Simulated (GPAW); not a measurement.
# Fe4C (I4/m) in GPAW: reference runs

How does Fe4C come out in PBE? The cell is run as given.

Program: GPAW 26.7.0. These are calculated values, not measurements. Logs are shortened: lines on timing, memory, paths and dates and some standing lists are left out, and cuts for length are marked. The log counts tension as positive stress, the text compression.

## Step 1: The crystal as given

The structure is tetragonal, space group I4/m (No. 87). Conventional cell: a = 6.090 Å, b = 6.090 Å, c = 2.471 Å, α = 90.00°, β = 90.00°, γ = 90.00°. Around Fe (site symmetry m) lie 2 C at 2.07 Å and 2 Fe at 2.36 Å. Around C (site symmetry 4/m) lie 8 Fe at 2.07 Å.

The cell comes from a database or a generator and needn't be the stable form of this composition.

## Step 2: Single point, PBE, collinear spin, ferromagnetic start

File run.py:

```python
from ase import Atoms
from ase.dft.bandgap import bandgap
from ase.io import write
from ase.units import Bohr, GPa
from gpaw import GPAW, PW
from gpaw.elf import elf_from_dft_calculation

atoms = Atoms(['Fe', 'Fe', 'Fe', 'Fe', 'C'],
              cell=[[-3.044824, 3.044824, 1.235511],
                    [3.044824, -3.044824, 1.235511],
                    [3.044824, 3.044824, -1.235511]],
              scaled_positions=[[0.574282, 0.763402, 0.337684],
                                [0.425718, 0.236598, 0.662316],
                                [0.763402, 0.425718, 0.18912],
                                [0.236598, 0.574282, 0.81088],
                                [0.0, 0.0, 0.0]],
              pbc=True)
atoms.set_initial_magnetic_moments([3.0, 3.0, 3.0, 3.0, 0.0])

calc = GPAW(mode=PW(800),
            xc='PBE',
            kpts={'size': (11, 11, 11), 'gamma': True},
            occupations={'name': 'fermi-dirac', 'width': 0.05},
            nbands=38,
            convergence={'density': 1e-05, 'energy': 1e-05},
            maxiter=150,
            txt='gpaw.txt')
atoms.calc = calc
energy = atoms.get_potential_energy()
forces = atoms.get_forces()
stress = atoms.get_stress()
calc.write('gs.gpw')
write('result.traj', atoms)
print(f'Energy: {energy:.6f} eV')
print('Forces (eV/A):')
print(forces.round(4))
print('Stress (GPa):', (stress / GPa).round(3))
print('Moments:', calc.get_magnetic_moments().round(3))
print('Fermi level:', round(calc.get_fermi_level(), 4), 'eV')
print(f'Gap: {bandgap(calc)[0]:.4f} eV, direct: {bandgap(calc, direct=True)[0]:.4f} eV')

# fields on the real-space grid
write('density.cube', atoms, data=calc.get_pseudo_density() * Bohr**3)
write('potential.cube', atoms, data=calc.get_electrostatic_potential())
write('spin.cube', atoms, data=(calc.get_pseudo_density(spin=0) - calc.get_pseudo_density(spin=1)) * Bohr**3)
write('elf.cube', atoms, data=elf_from_dft_calculation(calc).data)
```

Potentials or basis: GPAW PAW data sets (gpaw-data 1.2.1), pw.

Run with:

```sh
> OMP_NUM_THREADS=1 python run.py
```

gpaw.txt:

```text
__  _  _
 | _ |_)|_||  |
 |__||  | ||/\| - 26.7.0

Input parameters:
  mode=PW(ecut=800.0),
  convergence={'density': 1e-05, 'energy': 1e-05},
  kpts=MonkhorstPack(size=(11, 11, 11), gamma=True),
  maxiter=150,
  nbands=38,
  occupations=Occupations(name='fermi-dirac', width=0.05),
  xc=XC(name='PBE')

Diagonalizing LCAO Hamiltonian
Converting LCAO to pw mode

        Fe
             Fee
        C         Fe

Atoms  # Å, Bohr magnetons
|   | symbol |         x |        y |         z |    initial magnetic moments |
|---|--------|-----------|----------|-----------|-----------------------------|
| 0 |     Fe |  1.604025 | 0.452351 |  1.235511 | ( 0.0000,  0.0000,  3.0000) |
| 1 |     Fe |  1.440799 | 2.592473 | -0.000000 | ( 0.0000,  0.0000,  3.0000) |
| 2 |     Fe | -0.452351 | 1.604025 |  1.235511 | ( 0.0000,  0.0000,  3.0000) |
| 3 |     Fe |  3.497175 | 1.440799 | -0.000000 | ( 0.0000,  0.0000,  3.0000) |
| 4 |      C |  0.000000 | 0.000000 |  0.000000 | ( 0.0000,  0.0000,  0.0000) |

Unit cell  # Å
| periodic |         x |         y |         z |  lengths |     angles |
|----------|-----------|-----------|-----------|----------|------------|
|      yes | -3.044824 |  3.044824 |  1.235511 | 4.479776 |  94.362374 |
|      yes |  3.044824 | -3.044824 |  1.235511 | 4.479776 |  94.362374 |
|      yes |  3.044824 |  3.044824 | -1.235511 | 4.479776 | 147.980910 |

Number of symmetries: 8
Symmetry operations  # r_c * U_cc + t_c -> r_c
|   | kind |            matrix            |
|---|------|------------------------------|
| 0 |  C4  |  1, 1, 1,  0, 0,-1, -1, 0, 0 |
| 1 |  E   |  1, 0, 0,  0, 1, 0,  0, 0, 1 |
| 2 |  C2  |  0, 1, 0,  1, 0, 0, -1,-1,-1 |
| 3 |  S4  |  0, 0, 1, -1,-1,-1,  0, 1, 0 |
| 4 |  C4  |  0, 0,-1,  1, 1, 1,  0,-1, 0 |
| 5 |  σ   |  0,-1, 0, -1, 0, 0,  1, 1, 1 |
| 6 |  i   | -1, 0, 0,  0,-1, 0,  0, 0,-1 |
| 7 |  S4  | -1,-1,-1,  0, 0, 1,  1, 0, 0 |

BZ-sampling:
  Number of BZ points: 1331
  Number of IBZ points: 186

  Monkhorst-Pack size: [11, 11, 11]
  Monkhorst-Pack shift: [0, 0, 0]

K-points  # in reciprocal-cell coordinates
|     |                                coordinates |     weight |
|-----|--------------------------------------------|------------|
|   0 | (  0.00000000,   0.00000000,   0.00000000) | 0.00075131 |
|   1 | (  0.09090909,  -0.09090909,   0.00000000) | 0.00300526 |
|   2 | (  0.09090909,  -0.09090909,   0.09090909) | 0.00300526 |
|   3 | (  0.09090909,   0.00000000,   0.00000000) | 0.00601052 |
|   4 | (  0.09090909,   0.09090909,  -0.09090909) | 0.00150263 |
|   5 | (  0.18181818,  -0.18181818,  -0.09090909) | 0.00300526 |
|   6 | (  0.18181818,  -0.18181818,   0.00000000) | 0.00300526 |
|   7 | (  0.18181818,  -0.18181818,   0.09090909) | 0.00300526 |
|   8 | (  0.18181818,  -0.18181818,   0.18181818) | 0.00300526 |
|   9 | (  0.18181818,  -0.09090909,  -0.09090909) | 0.00601052 |
| ... |                                            |            |
| 185 | (  0.45454545,   0.45454545,   0.45454545) | 0.00601052 |

Plane wave coefficients: 2382
Cutoff: 800.0 eV

Spin-components: 2 (collinear spins)
Bands:           38
Projectors:      29
Spin-degeneracy: 1
Datatype:        complex128

Parallelization:
  kpt:    1
  domain: 1
  band:   1

Density:
  Valence electrons: 36.0
  Components: 2
  Grid points: [30 30 30]
  Charge: 0.0  # |e|

Potential:
  Grid points: [30 30 30]

species:
  Fe:
    name:    Iron
    Z:       26.0
    valence: 8
    core:    18
    charge:  0.0  # [|e|]
    compensation charges:
      type: gauss
      rc: 0.33  # [Å]
      lmax: 2
    cutoffs:
      filter: 2.06  # [Å]
      core: 2.67  # [Å]
    projectors
    | kind |    occ | energy [eV] | rcut [Å] |
    |------|--------|-------------|----------|
    |   4s |  2.000 |      -5.291 |    1.164 |
    |   4p |  0.000 |      -1.326 |    1.058 |
    |   3d |  6.000 |      -7.505 |    1.058 |
    |    s |        |      21.920 |    1.164 |
    |    p |        |      25.885 |    1.058 |
    |    d |        |      19.706 |    1.058 |

    Using partial waves for Fe as LCAO basis

  C:
    name:    Carbon
    Z:       6.0
    valence: 4
    core:    2
    charge:  0.0  # [|e|]
    compensation charges:
      type: gauss
      rc: 0.20  # [Å]
      lmax: 2
    cutoffs:
      filter: 1.14  # [Å]
      core: 1.14  # [Å]
    projectors
    | kind |    occ | energy [eV] | rcut [Å] |
    |------|--------|-------------|----------|
    |   2s |  2.000 |     -13.751 |    0.635 |
    |   2p |  2.000 |      -5.284 |    0.635 |
    |    s |        |      13.461 |    0.635 |
    |    p |        |      21.927 |    0.635 |
    |    d |        |       0.000 |    0.635 |

    Using partial waves for C as LCAO basis

Reference energy: -139505.446515  # eV

eigensolver:
  PPCG
  Converge bands: occupied
  niter=2

density mixing:
  MSR1-Mixer
  Pratt-step length: 0.05
  Maximum mixing coefficient: 0.75
  Old densities: 10
  SVD Regularization: 0.005
  Good broyden scale: 1.0
  Trust region scale: 1.0
  Backstep threshold: 4.0
  History deletion threshold: 6.0
  Fourier metric: weight=20.0, sigma=0.015

occupation numbers:
  Fermi-Dirac:
    width: 0.0500  # eV

poisson solver:
  ecut: 6400.0  # eV

xc functional:
  name: PBE with 2 nearest neighbor stencil

convergence criteria:
- Maximum integral of absolute [dens]ity change: 1e-05 electrons / valence electron
- Maximum [total energy] change in last 3 cyles: 1e-05 eV / valence electron
- Maximum integral of absolute [eigenst]ate change: 4e-08 eV^2 / valence electron
maximum number of iterations: 150

SCF iterations
|iter     | |      energy | eigst |  dens |  magmom |
|---------|-|-------------|-------|-------|---------|
|iter:   1| |  -42.610316 | +0.43 |       | +12.0191|
|iter:   2| |  -42.617255 | -1.59 | -0.82 | +11.8361|
|iter:   3| |  -43.197626 | -1.60 | -0.85 |  +9.5454|
|iter:   4| |  -43.257622 | -1.94 | -1.09 |  +8.7223|
|iter:   5| |  -43.495209 | -2.23 | -1.25 |  +6.8892|
|iter:   6| |  -43.574496 | -2.42 | -1.37 |  +5.0065|
|iter:   7| |  -43.653657 | -2.10 | -1.40 |  +1.1975|
|iter:   8| |  -43.898166 | -2.26 | -1.30 |  +1.6952|
|iter:   9| |  -43.954712 | -2.48 | -1.57 |  +0.6220|
|iter:  10| |  -43.979193 | -2.61 | -1.85 |  -0.3517|
|iter:  11| |  -43.983204 | -3.62 | -2.09 |  +0.1876|
|iter:  12| |  -43.984037 | -4.01 | -2.39 |  +0.0416|
|iter:  13| |  -43.984392 | -4.83 | -2.95 |  +0.0203|
|iter:  14| |  -43.984466 | -5.57 | -3.39 |  -0.0056|
|iter:  15| |  -43.984469c| -6.38 | -3.61 |  +0.0040|
|iter:  16| |  -43.984472c| -7.34 | -4.13 |  +0.0005|
|iter:  17| |  -43.984472c| -7.50c| -4.59 |  -0.0001|
|iter:  18| |  -43.984472c| -7.92c| -4.93 |  +0.0000|
|iter:  19| |  -43.984472c| -7.96c| -5.11c|  +0.0000|

Converged in 19 steps
Energy contributions relative to reference atoms: (reference = -139505.446515)

Energy contributions:
  Kinetic:          21.603486
  Coulomb:         -19.049146
  Zero:              0.580109
  External:          0.000000
  Xc:              -47.094523
  Entropy:          -0.048798
  Spinorbit:         0.000000
  ----------------------------
  Free energy:     -44.008871
  Extrapolated:    -43.984472

dipole moment: (-6.056476, -6.056476, -2.457562)  # |e|*Ang

Total magnetic moment: (0.000000, 0.000000, 0.000005)

Local magnetic moments
|        x |        y |         z |
|----------|----------|-----------|
| 0.000000 | 0.000000 |  0.000012 |  # Fe   0
| 0.000000 | 0.000000 |  0.000012 |  # Fe   1
| 0.000000 | 0.000000 |  0.000012 |  # Fe   2
| 0.000000 | 0.000000 |  0.000012 |  # Fe   3
| 0.000000 | 0.000000 | -0.000018 |  # C    4

Fermi level: 12.176
Eigenvalues  # (at kpt = [0.000, 0.000, 0.000])
| band index |      eig [eV] | occ [0-1] |      eig [eV] | occ [0-1] |
|------------|---------------|-----------|---------------|-----------|
|          0 |        -1.900 |     1.000 |        -1.900 |     1.000 |
|        ... |               |           |               |           |
|         12 |        10.358 |     1.000 |        10.358 |     1.000 |
|         13 |        10.932 |     1.000 |        10.932 |     1.000 |
|         14 |        11.045 |     1.000 |        11.045 |     1.000 |
|         15 |        11.098 |     1.000 |        11.098 |     1.000 |
|         16 |        11.098 |     1.000 |        11.098 |     1.000 |
|         17 |        11.804 |     0.999 |        11.804 |     0.999 |
[... 8 lines left out ...]
|         26 |        19.819 |     0.000 |        19.819 |     0.000 |
|         27 |        19.819 |     0.000 |        19.819 |     0.000 |
|        ... |               |           |               |           |
|         37 |        34.244 |     0.000 |        34.244 |     0.000 |

No gap
No difference between direct/indirect transitions

Forces  # eV/Ang
|        x |        y |        z |
|----------|----------|----------|
|  0.07777 | -0.00849 |  0.00000 |  # Fe   0
| -0.07777 |  0.00849 | -0.00000 |  # Fe   1
|  0.00849 |  0.07777 |  0.00000 |  # Fe   2
| -0.00849 | -0.07777 |  0.00000 |  # Fe   3
|  0.00000 |  0.00000 |  0.00000 |  # C    4

Stress tensor  # eV/Ang^3
|         x |         y |         z |
|-----------|-----------|-----------|
| -0.004288 |  0.000000 |  0.000000 |
|  0.000000 | -0.004288 | -0.000000 |
|  0.000000 | -0.000000 | -0.005752 |

# Writing to gs.gpw (mode='')
```

Wall time 30 min (1 thread of Arm Neoverse V1, shared host); peak memory 0.87 GiB.

What came out:

```
Free energy            : -44.0089 eV
Pressure               : 0.8 GPa
Largest force          : 0.078 eV/Å
Band gap on the k mesh : none (metal or under the smearing width)
Net moment             : 0.00 μB per cell
```

Forces on the atoms (eV/Å):
```
Fe   0.078 -0.008  0.000
Fe  -0.078  0.008  0.000
Fe   0.008  0.078  0.000
Fe  -0.008 -0.078  0.000
C    0.000  0.000  0.000
```

Caveat: the starting moments collapsed, and a magnetic state may lie lower; the program warned that so skewed a cell can give wrong results.
